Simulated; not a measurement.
The calculation used DFT PBE, scalar-relativistic, plane waves, PAW. Settings: cutoff 420 eV, Γ-centred meshes no coarser than 0.19 Å⁻¹ for metals and 0.3 Å⁻¹ for insulators (2π included), Gaussian smearing.

All energies are static (0 K, no zero-point motion). Larger cells and other orderings weren't all tried, so the list isn't exhaustive. Spin–orbit coupling is left out. No run is spin-polarised.

5 distinct structures were compared, and only named types are asked about.

Question: Which is lower for AgI, the wurtzite or the rock salt structure, and by how much?

Answer: The wurtzite structure, by 93 meV/atom. It takes 36.4 Å³/atom against 29.2.

Question: Which is lower for AgI, the rock salt or the zinc blende structure, and by how much?

Answer: The zinc blende structure, by 94 meV/atom. It takes 36.4 Å³/atom against 29.2.

Time and hardware: 14 of the runs behind this (PBE cell relaxation) took 2.7 to 92 s of wall time each (median 42 s), on 1 to 4 threads of various AMD EPYC, Arm Neoverse and Intel Xeon processors (where recorded). Some shared hosts; development build.
